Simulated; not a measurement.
# Nb2O5 (C2): further runs

The runs below take Nb2O5 through relaxation of cell and atoms, single point, with BLYP+D4, PBE.

Program: an electronic-structure code. These are calculated values, not measurements. Logs are shortened: lines on timing, memory, paths and dates and some standing lists are left out, and cuts for length are marked.

## (1) The structure

Symmetry: C2, No. 5, monoclinic system. Conventional cell: a = 6.182 Å, b = 5.253 Å, c = 5.845 Å, α = 90.00°, β = 118.62°, γ = 90.00°. Around Nb (site symmetry 1) lie 5 O at 1.90 to 2.17 Å. O (site symmetry 1) is surrounded by 2 Nb at 1.94 to 2.07 Å. O (site symmetry 1) is surrounded by 2 Nb at 1.90 to 2.04 Å. O (site symmetry 2) is surrounded by 4 Nb at 2.17 to 2.41 Å and 2 O at 2.36 Å.

The cell comes from a database or a generator and needn't be the stable form of this composition.

## (2) Relaxation of cell and atoms, BLYP+D4

File input.yaml:

```yaml
crystal:
  lattice:
    - [3.091102, -2.626306, 0.0]
    - [3.091102, 2.626306, 0.0]
    - [-2.800159, 0.0, 5.130743]
  atoms:
    - { symbol: Nb, position: [0.150302, 0.229092, 0.295059] }
    - { symbol: Nb, position: [0.770908, 0.849698, 0.704941] }
    - { symbol: O, position: [0.362684, 0.791066, 0.353734] }
    - { symbol: O, position: [0.762114, 0.88408, 0.036049] }
    - { symbol: O, position: [0.11592, 0.237886, 0.963951] }
    - { symbol: O, position: [0.208934, 0.637316, 0.646266] }
    - { symbol: O, position: [0.71714, 0.28286, 0.5] }
hamiltonian:
  xc: blyp
  pseudopotentials: { kind: paw }
  dispersion: d4
kpoints:
  mp_grid: { grid: [7, 7, 5] }
scf:
  occupations: { method: fermi_dirac, width: 0.05 }
output:
  forces: true
  stress: true
  eigenvalues: true
  write_density: true
  write_potential: true
  elf: true
  volumetric_format: npy
relax:
  f_tol: 0.01
  max_steps: 40
  cell: { stress_tol: 0.05 }
```

Potentials or basis: built-in PAW.

Launch:

```
$ dft run input.yaml --threads 4 --pin off --max-ram 11264MiB --backend cpu --events-out ev --progress --plain --runs-dir out
```

Log:

```text
Warning: RAYON_NUM_THREADS=4 ignored (pool sized by the plan → 4); use --threads N
Engine: dft, aarch64-unknown-linux-gnu
Pseudopotentials: kind: paw
Pseudopotential: Nb, paw, valence charge 13, recommended cutoff 420 eV (normal), Nb.paw
Pseudopotential: O, paw, valence charge 6, recommended cutoff 420 eV (normal), O.paw
Functional definition: BLYP
  parameter beta = 0.0042
  parameter a = 0.04918
  parameter b = 0.132
  parameter c = 0.2533
  parameter d = 0.349
  exchange = b88_x(beta = beta)
  correlation = lyp_c(a = a, b = b, c = c, d = d)
Crystal: 7 atoms, lattice volume = 83.305 Å³
Basis set: ecut = 420 eV, 1649 PW (Γ), exchange–correlation on 60×60×80 points (8 copies of the dense FFT grid, shifted against one another)
Bands: 35, of which v1, the nominal top of the filled ones, is band 28 counted from 1 (27 counted from 0)
Symmetry: 2 space group operations
Space group: C2 (ITA 5), of the structure as read, at distance tolerance 4.4e-5 Å
k-points: 72 of 245 (time reversal used)
Non-local potential: Nb, projectors of the file, l = 0: 3, l = 1: 2, l = 2: 2, l = 3: 1
Non-local potential: O, projectors of the file, l = 0: 2, l = 1: 2, l = 2: 1
PAW form: soft (Blöchl's): semilocal exchange-correlation on the pseudo side does not see the compensation charge
PAW frozen core: Nb, regenerated for the run's functional, and the local potential with it (the file was generated under x = pbe(κ = 0.804, μ = 0.2195149727645171), c = pbe(β = 0.06672455060314922))
PAW frozen core: O, regenerated for the run's functional, and the local potential with it (the file was generated under x = pbe(κ = 0.804, μ = 0.2195149727645171), c = pbe(β = 0.06672455060314922))
PAW one-centre angular grid: Nb, 590 points (default); XC on 64 Gauss nodes
PAW one-centre angular grid: O, 110 points (default); XC on 64 Gauss nodes
Initial density: superposition of atomic densities (neutral atoms: chi_scale 0, normalization atom), corrected by the library's trained network
Initial wavefunctions: pseudopotential atomic-orbital guess
Functional: x = b88, c = lyp
SCF iter   1: F=—  HF=-11984.195443 eV  |F-HF|=—  |Δ(HF+E_count)|=         —  Δρ=2.50e-2  dr2=3.80e-1  ethr=1.77e-3  ⟨swp⟩=6.0  Hψ=10454  notcnv=0
preconditioner: auto → Resta (q_TF=auto, 2.554 Å⁻¹)  ε∞=7.2  [insulator: Δε(μ)=2.198 eV  Ē_g=10.303 eV  σ=0.050 eV  W_gap=1.00  n_scr=28 (ndim 8)  ℏωp=25.7 eV  f_vac=0.060  D(μ)=0.00/eV (n_scr^D=0)  ε∞_Penn≈7.2]
SCF iter   2: F=—  HF=-11984.128095 eV  |F-HF|=—  |Δ(HF+E_count)|=   6.73e-2  Δρ=9.70e-3  dr2=8.64e-2  ethr=6.79e-4  ⟨swp⟩=2.0  Hψ=4560  notcnv=0  defer=130
SCF iter   3: F=—  HF=-11984.114507 eV  |F-HF|=—  |Δ(HF+E_count)|=   1.36e-2  Δρ=3.36e-3  dr2=5.05e-3  ethr=1.54e-4  ⟨swp⟩=2.0  Hψ=3844  notcnv=0  defer=130
SCF iter   4: F=—  HF=-11984.114291 eV  |F-HF|=—  |Δ(HF+E_count)|=   2.17e-4  Δρ=6.99e-4  dr2=2.97e-4  ethr=9.01e-6  ⟨swp⟩=2.0  Hψ=4275  notcnv=0  defer=130
SCF iter   5: F=—  HF=-11984.114396 eV  |F-HF|=—  |Δ(HF+E_count)|=   1.05e-4  Δρ=4.94e-4  dr2=1.97e-4  ethr=5.30e-7  ⟨swp⟩=2.0  Hψ=3683  notcnv=0  defer=130
SCF iter   6: F=—  HF=-11984.114382 eV  |F-HF|=—  |Δ(HF+E_count)|=   1.43e-5  Δρ=8.85e-5  dr2=6.99e-6  ethr=3.52e-7  ⟨swp⟩=2.0  Hψ=3308  notcnv=0  defer=130
SCF iter   7: F=—  HF=-11984.114395 eV  |F-HF|=—  |Δ(HF+E_count)|=   1.36e-5  Δρ=3.11e-5  dr2=1.06e-6  ethr=1.25e-8  ⟨swp⟩=2.0  Hψ=3747  notcnv=0  defer=130
SCF iter   8: F=-11984.114395 eV  HF=-11984.114395 eV  |F-HF|=6.94e-9  |Δ(HF+E_count)|=   1.83e-7  Δρ=7.81e-6  dr2=5.14e-8  ethr=1.79e-10  ⟨swp⟩=12.0  Hψ=18757  notcnv=0
SCF 1 converged in 8 iterations: F = -11984.114395 eV  dr2 = 5.14e-8
relax step   1: F+E_penalty+E_count = -11984.11439542 eV  Δ(F+E_penalty+E_count) = +0.000e0 eV  max|allowed force component| = 3.970e-1 eV/Å  Δτ_max = 0.0000 Å  P = -4.865 GPa  Ω = 83.305 Å³  (8 SCF iters, dr2 threshold 1.00e-7 eV, accepted)
Crystal: 7 atoms, lattice volume = 81.192 Å³
Basis set: ecut = 420 eV, 1583 PW (Γ), exchange–correlation on 60×60×80 points (8 copies of the dense FFT grid, shifted against one another)
Initial density: handed on by an earlier stage of this run
[... 124 lines left out ...]
SCF iter   4: F=—  HF=-11984.148886 eV  |F-HF|=—  |Δ(HF+E_count)|=   9.14e-7  Δρ=1.72e-5  dr2=3.49e-7  ethr=9.17e-9  ⟨swp⟩=2.0  Hψ=3802  notcnv=0
SCF iter   5: F=-11984.148886 eV  HF=-11984.148886 eV  |F-HF|=9.03e-9  |Δ(HF+E_count)|=   1.40e-8  Δρ=5.18e-6  dr2=2.83e-8  ethr=1.16e-10  ⟨swp⟩=6.5  Hψ=16922  notcnv=0
SCF 12 converged in 5 iterations: F = -11984.148886 eV  dr2 = 2.83e-8
relax step  12: F+E_penalty+E_count = -11984.14888612 eV  Δ(F+E_penalty+E_count) = +3.475e-7 eV  max|allowed force component| = 5.761e-2 eV/Å  Δτ_max = 0.0012 Å  P = +0.079 GPa  Ω = 82.516 Å³  energy of the carried Pulay correction = +3.626e-5 eV  (5 SCF iters, dr2 threshold 6.49e-8 eV, rejected (line search))
Crystal: 7 atoms, lattice volume = 82.505 Å³
iter 1 solved again at ethr=5.52e-8 eV; its pass at ethr=3.10e-3 eV (dr2=3.09e-5 eV) is discarded
SCF iter   1: F=—  HF=-11984.149019 eV  |F-HF|=—  |Δ(HF+E_count)|=         —  Δρ=2.45e-4  dr2=2.49e-5  ethr=5.52e-8  ⟨swp⟩=3.0  Hψ=12550  notcnv=0
preconditioner: auto → Resta (q_TF=auto, 2.558 Å⁻¹)  ε∞=7.2  [insulator: Δε(μ)=2.026 eV  Ē_g=10.359 eV  σ=0.050 eV  W_gap=1.00  n_scr=28 (ndim 8)  ℏωp=25.9 eV  f_vac=0.066  D(μ)=0.00/eV (n_scr^D=0)  ε∞_Penn≈7.2]
SCF iter   2: F=—  HF=-11984.149026 eV  |F-HF|=—  |Δ(HF+E_count)|=   7.02e-6  Δρ=1.21e-4  dr2=8.23e-6  ethr=4.45e-8  ⟨swp⟩=2.1  Hψ=3459  notcnv=0
SCF iter   3: F=—  HF=-11984.149026 eV  |F-HF|=—  |Δ(HF+E_count)|=   5.64e-7  Δρ=6.87e-5  dr2=2.59e-6  ethr=1.47e-8  ⟨swp⟩=2.0  Hψ=3557  notcnv=0
SCF iter   4: F=—  HF=-11984.149024 eV  |F-HF|=—  |Δ(HF+E_count)|=   1.26e-6  Δρ=1.07e-5  dr2=1.72e-7  ethr=4.62e-9  ⟨swp⟩=2.0  Hψ=3734  notcnv=0
SCF iter   5: F=—  HF=-11984.149024 eV  |F-HF|=—  |Δ(HF+E_count)|=   1.58e-9  Δρ=4.79e-6  dr2=1.83e-8  ethr=3.07e-10  ⟨swp⟩=2.1  Hψ=3628  notcnv=0
SCF iter   6: F=—  HF=-11984.149024 eV  |F-HF|=—  |Δ(HF+E_count)|=   2.50e-9  Δρ=4.41e-6  dr2=1.45e-8  ethr=3.27e-11  ⟨swp⟩=2.0  Hψ=3927  notcnv=0
SCF iter   7: F=—  HF=-11984.149024 eV  |F-HF|=—  |Δ(HF+E_count)|=   2.01e-9  Δρ=9.18e-7  dr2=7.62e-10  ethr=2.59e-11  ⟨swp⟩=2.1  Hψ=3347  notcnv=0
SCF iter   8: F=—  HF=-11984.149024 eV  |F-HF|=—  |Δ(HF+E_count)|=  1.18e-10  Δρ=5.13e-7  dr2=2.26e-10  ethr=1.36e-12  ⟨swp⟩=2.0  Hψ=3626  notcnv=0
SCF iter   9: F=-11984.149024 eV  HF=-11984.149024 eV  |F-HF|=1.82e-12  |Δ(HF+E_count)|=  2.91e-11  Δρ=1.15e-7  dr2=1.04e-11  ethr=1.00e-12  ⟨swp⟩=6.0  Hψ=11523  notcnv=0
SCF 13 converged in 9 iterations: F = -11984.149024 eV  dr2 = 1.04e-11
relax step  13: F+E_penalty+E_count = -11984.14902439 eV  Δ(F+E_penalty+E_count) = -1.379e-4 eV  max|allowed force component| = 8.430e-3 eV/Å  Δτ_max = 0.0004 Å  P = +0.008 GPa  Ω = 82.505 Å³  energy of the carried Pulay correction = +1.029e-4 eV  (9 SCF iters, accepted)
iter 1 solved again at ethr=3.68e-8 eV; its pass at ethr=3.10e-3 eV (dr2=2.06e-5 eV) is discarded
SCF iter   1: F=—  HF=-11984.148933 eV  |F-HF|=—  |Δ(HF+E_count)|=         —  Δρ=4.99e-6  dr2=2.90e-9  ethr=3.68e-8  ⟨swp⟩=4.3  Hψ=18301  notcnv=0
preconditioner: auto → Resta (q_TF=auto, 2.558 Å⁻¹)  ε∞=7.2  [insulator: Δε(μ)=2.025 eV  Ē_g=10.358 eV  σ=0.050 eV  W_gap=1.00  n_scr=28 (ndim 8)  ℏωp=25.9 eV  f_vac=0.066  D(μ)=0.00/eV (n_scr^D=0)  ε∞_Penn≈7.2]
SCF iter   2: F=—  HF=-11984.148944 eV  |F-HF|=—  |Δ(HF+E_count)|=   1.11e-5  Δρ=2.60e-6  dr2=1.08e-9  ethr=5.18e-12  ⟨swp⟩=3.1  Hψ=5910  notcnv=0
SCF iter   3: F=—  HF=-11984.148944 eV  |F-HF|=—  |Δ(HF+E_count)|=   1.72e-9  Δρ=1.19e-6  dr2=2.24e-10  ethr=1.94e-12  ⟨swp⟩=2.0  Hψ=3512  notcnv=0
SCF iter   4: F=-11984.148944 eV  HF=-11984.148944 eV  |F-HF|=3.64e-12  |Δ(HF+E_count)|=  4.38e-10  Δρ=1.37e-7  dr2=5.30e-12  ethr=1.00e-12  ⟨swp⟩=6.6  Hψ=12720  notcnv=0
SCF 14 converged in 4 iterations: F = -11984.148944 eV  dr2 = 5.30e-12
relax step  14: F+E_penalty+E_count = -11984.14894406 eV  Δ(F+E_penalty+E_count) = +8.033e-5 eV  max|allowed force component| = 8.442e-3 eV/Å  Δτ_max = 0.0000 Å  P = +0.007 GPa  Ω = 82.505 Å³  stress off target by 4.76e-2 GPa  SCF on the basis re-selected at this cell (its energy is not comparable with the rows above)  (4 SCF iters)
basis re-selected at this cell: Δ(F+E_penalty+E_count) = +8.033e-5 eV, ΔP = -0.001 GPa vs the last step (what re-selecting the basis moved, of the pressure what is left beyond the Pulay correction that the steps carried, after the strain that the cell walked since its last selection, with what the two solves' SCF thresholds leave and, on support functions, any second-order correction that the steps lacked; it is no measure of the basis error at this ecutwfc). This SCF's stress stands 4.76e-2 GPa from its target on what of the cell is left free (relax.cell.stress_tol is 5.00e-2 GPa) and its largest allowed force component is 8.44e-3 eV/Å (relax.f_tol is 1.00e-2 eV/Å): within both
SCF converged after 4 iterations
Free energy (F): -11984.148944 eV
Harris-Foulkes:  -11984.148944 eV  (|F-HF|=3.64e-12)
Internal energy: -11984.148944 eV  (E = F + TS)
E sigma→0 (E₀):  -11984.148944 eV
Fermi energy:    10.765863 eV
--- Per-component energies (eV) ---
  E_band       = -310.883766
  E_kinetic    = 1662.287927
  E_local      = -3712.920152  (includes V_loc(G=0)·N_el)
  E_nonlocal   = 475.217688
  E_hartree    = 1269.381117
  E_xc         = -710.647117
  E_vxc        = -882.540539  (∫ρ·V_xc dr)
  E_paw        = -6979.856133  (= ΣΔE_a)
  E_vpaw       = -391.703385  (= ΣTr[D̂ρ^β])
  E_aug_tail   = 0.012502  (compensation charges beyond the density's cutoff)
  E_ewald      = -3985.287053
  E_disp       = -2.525102  (pairwise vdW)
  E_core_change = 0.187379  (= ΣΔE_core)
  E_smearing   = -0.000000  (= −TS)
  E_closure    = 0.000000  (closes the sum)
  Σ components = -11984.148944   (vs F -11984.148944, Δ=0.00e0)
--- Forces (eV/Å), atoms counted from 1 ---
  atom   1  Nb    -0.00087136    -0.00044366    -0.00844177
  atom   2  Nb     0.00087136    -0.00044366     0.00844177
  atom   3  O      0.00197408     0.00032833    -0.00200772
  atom   4  O      0.00228973     0.00090290    -0.00196231
  atom   5  O     -0.00228973     0.00090290     0.00196231
  atom   6  O     -0.00197408     0.00032833     0.00200772
  atom   7  O      0.00000000    -0.00157296     0.00000000
  max |Σ_I F_I| component: 2.16e-6 eV/Å
--- Stress (GPa, compression-positive) ---
        0.031154      -0.000000       0.035246
       -0.000000       0.016631      -0.000000
        0.035246      -0.000000      -0.028116
  P = ⅓ Tr σ = 0.0066 GPa (0.066 kbar)
--- Band table (eV; the first three rows and the last of 72) ---
  k-point 0: bands = ["-45.6752", "-45.6195", "-22.1220", "-21.8907", "-21.7035", "-21.6923", "-21.6032", "-21.5007", "-8.6640", "-6.9852", "-6.8688", "-6.6412", "-6.5795", "4.2124", "4.5037", "4.8570", "5.1852", "6.1704", "6.1790", "6.4435", "6.8462", "7.0942", "7.3995", "7.8686", "8.1400", "8.4210", "8.7447", "9.7834", "12.8919", "12.9738", "13.2665", "13.7246", "13.8872", "14.6933", "15.3810"]
  k-point 1: bands = ["-45.6699", "-45.6248", "-22.0805", "-21.8948", "-21.7506", "-21.6513", "-21.6043", "-21.5355", "-8.5358", "-7.0099", "-6.9132", "-6.7864", "-6.5207", "4.2255", "4.5627", "4.7185", "5.4302", "5.6991", "6.3009", "6.4860", "6.9019", "6.9759", "7.6313", "7.9776", "8.2386", "8.3210", "8.8411", "9.6293", "12.7067", "12.9788", "13.4965", "13.8240", "14.0187", "14.5389", "15.3046"]
  k-point 2: bands = ["-45.6561", "-45.6387", "-21.9859", "-21.8976", "-21.8114", "-21.6444", "-21.6067", "-21.5781", "-8.2610", "-7.1838", "-6.9620", "-6.9461", "-6.4567", "4.2956", "4.5613", "4.7409", "5.3193", "5.5163", "6.1335", "6.5367", "6.9563", "7.3332", "7.8515", "8.0167", "8.0972", "8.6083", "8.8165", "9.2187", "12.9426", "13.0530", "13.3361", "13.8772", "14.1383", "14.6106", "15.1858"]
  k-point 71: bands = ["-45.6639", "-45.6258", "-22.0686", "-21.9628", "-21.7732", "-21.7179", "-21.6060", "-21.5583", "-7.4834", "-7.2106", "-7.0303", "-6.8652", "-6.5911", "4.3546", "4.4469", "4.8878", "5.1517", "5.5556", "6.0874", "6.5849", "6.8267", "7.2174", "7.8174", "7.9181", "8.1466", "8.5974", "9.2256", "9.3441", "12.1308", "12.3947", "12.7068", "13.5041", "13.9918", "14.9473", "15.0549"]
--- Relaxed structure (12 steps of the walk, 10 accepted, 2 SCFs on fresh bases) ---
  F+E_penalty+E_count = -11984.14894406 eV   max|allowed force component| = 8.442e-3 eV/Å   (the final SCF, on the basis selected at the relaxed cell)
  cell:  # Å, volume = 82.5050 Å³
    - [3.108817805178539, -2.615166454383709, 0.013512961258534392]
    - [3.108817805178539, 2.615166454383709, 0.013512961258534378]
    - [-2.793777955287285, -1.52823074397783e-17, 5.061917605908853]
  atoms:
    - { symbol: Nb, position: [0.15057425842289174, 0.226010910010842, 0.2957658859387185] }
    - { symbol: Nb, position: [0.7739890899891577, 0.849425741577108, 0.7042341140612814] }
    - { symbol: O, position: [0.3655034686170514, 0.796726212628758, 0.3560025918282875] }
    - { symbol: O, position: [0.7635273634130623, 0.8843280598897049, 0.03405386058051798] }
    - { symbol: O, position: [0.11567194011029458, 0.23647263658693732, 0.965946139419482] }
    - { symbol: O, position: [0.20327378737124185, 0.6344965313829483, 0.6439974081717124] }
    - { symbol: O, position: [0.7154620920762993, 0.2845379079237005, 0.49999999999999983] }
```

Run time: 1.8 min. Hardware: 4 threads of Arm Neoverse V1, shared host; peak memory 0.49 GiB.

What came out:

| Property | Result |
| --- | --- |
| Free energy | -11984.1489 eV |
| Relaxed volume | 11.79 Å³/atom |
| Relaxed cell | a = 4.063 Å, b = 4.063 Å, c = 5.782 Å, α = 111.52°, β = 111.52°, γ = 80.14° |
| Space group after relaxing (to 0.05 Å) | C2 (No. 5) |
| Energy gained by relaxing | 4.9 meV/atom |
| Ionic steps | 12 |
| Pressure after relaxing | 0.0 GPa |
| Largest force after relaxing | 0.008 eV/Å |
| Band gap on the k mesh | 2.03 eV, indirect (least direct gap 2.49 eV) |

Forces on the atoms (eV/Å):
```
Nb  -0.001  0.000 -0.008
Nb   0.001  0.000  0.008
O    0.002  0.000 -0.002
O    0.002  0.001 -0.002
O   -0.002  0.001  0.002
O   -0.002  0.000  0.002
O    0.000 -0.002  0.000
```

Step by step:
| step | energy change (eV) | largest force (eV/Å) | volume (Å³) |
| --- | --- | --- | --- |
| 1 | 0.0000 | 0.4682 | 83.30 |
| 2 | -0.0408 | 0.1233 | 81.19 |
| 3 | -0.0402 | 0.1001 | 81.56 |
| 4 | -0.0409 | 0.0502 | 81.61 |
| 5 | -0.0412 | 0.0390 | 81.72 |
| 6 | -0.0407 | 0.0395 | 81.89 |
| 7 | -0.0383 | 0.0240 | 82.43 |
| 8 | -0.0378 | 0.0140 | 82.55 |
| 9 | -0.0379 | 0.0048 | 82.53 |
| 10 | -0.0345 | 0.0050 | 82.53 |
| 11 | -0.0346 | 0.0085 | 82.51 |
| 12 | -0.0345 | 0.0085 | 82.51 |

Final structure:
```
CELL_PARAMETERS angstrom
3.10882 -2.61517 0.01351
3.10882 2.61517 0.01351
-2.79378 0.00000 5.06192
ATOMIC_POSITIONS crystal
Nb 0.15057 0.22601 0.29577
Nb 0.77399 0.84943 0.70423
O 0.36550 0.79673 0.35600
O 0.76353 0.88433 0.03405
O 0.11567 0.23647 0.96595
O 0.20327 0.63450 0.64400
O 0.71546 0.28454 0.50000
```

Caveat: odd divisions of the mesh miss points on the zone boundary, where band edges often lie, so the gap on the mesh can be too wide; the plane-wave basis is chosen anew once the cell has moved, so the energies of steps on either side of that aren't comparable; the pressure holds a Pulay correction of +0.9 GPa for the finite cutoff; the PAW data sets come from PBE, with cores solved anew for the run's functional, which leaves a small shift of forces and pressure. BLYP gaps usually lie below the measured ones, often by a third to a half.

## (3) Single point, PBE

input.yaml: that of step 2 with these lines changed.

```diff
@@ -14,5 +14,4 @@
 hamiltonian:
-  xc: blyp
+  xc: pbe
   pseudopotentials: { kind: paw }
-  dispersion: d4
 kpoints:
@@ -20,3 +19,3 @@
 scf:
-  occupations: { method: fermi_dirac, width: 0.05 }
+  occupations: { method: gaussian, width: 0.015 }
 output:
@@ -25,9 +24 @@
   eigenvalues: true
-  write_density: true
-  write_potential: true
-  elf: true
-  volumetric_format: npy
-relax:
-  f_tol: 0.01
-  max_steps: 40
-  cell: { stress_tol: 0.05 }
```

Potentials or basis: built-in PAW.

Launch:

```
$ dft run input.yaml --threads 4 --pin off --max-ram 11264MiB --backend cpu --events-out ev --progress --plain --runs-dir out
```

It took 6.5 s on 4 threads of Arm Neoverse V1, shared host; peak memory 0.44 GiB.

It converged, with:

```yaml
Free_energy: -11945.4935 eV
Pressure: -5.4 GPa
Largest_force: 0.666 eV/Å
Band_gap_on_the_k_mesh: 1.94 eV, indirect (least direct gap 2.42 eV)
```

Forces on the atoms (eV/Å):
```
Nb  -0.004 -0.331 -0.342
Nb   0.004 -0.331  0.342
O    0.231  0.278  0.201
O    0.585 -0.045 -0.316
O   -0.585 -0.045  0.316
O   -0.231  0.278 -0.201
O    0.000  0.197  0.000
```

Stress tensor (GPa, compression positive):
```
-4.61  0.00 -0.46
 0.00 -4.14  0.00
-0.46  0.00 -7.49
```

Levels at points of the mesh, in eV from the valence-band top:
```csv
k point,band 24,band 25,band 26,band 27,band 28,band 29,band 30,band 31,band 32,band 33
"(0.00, 0.00, 0.00)",-1.92,-1.66,-1.41,-1.02,0.00,2.95,3.07,3.35,3.83,4.02
```

Caveat: odd divisions of the mesh miss points on the zone boundary, where band edges often lie, so the gap on the mesh can be too wide; the pressure holds a Pulay correction of +0.7 GPa for the finite cutoff.
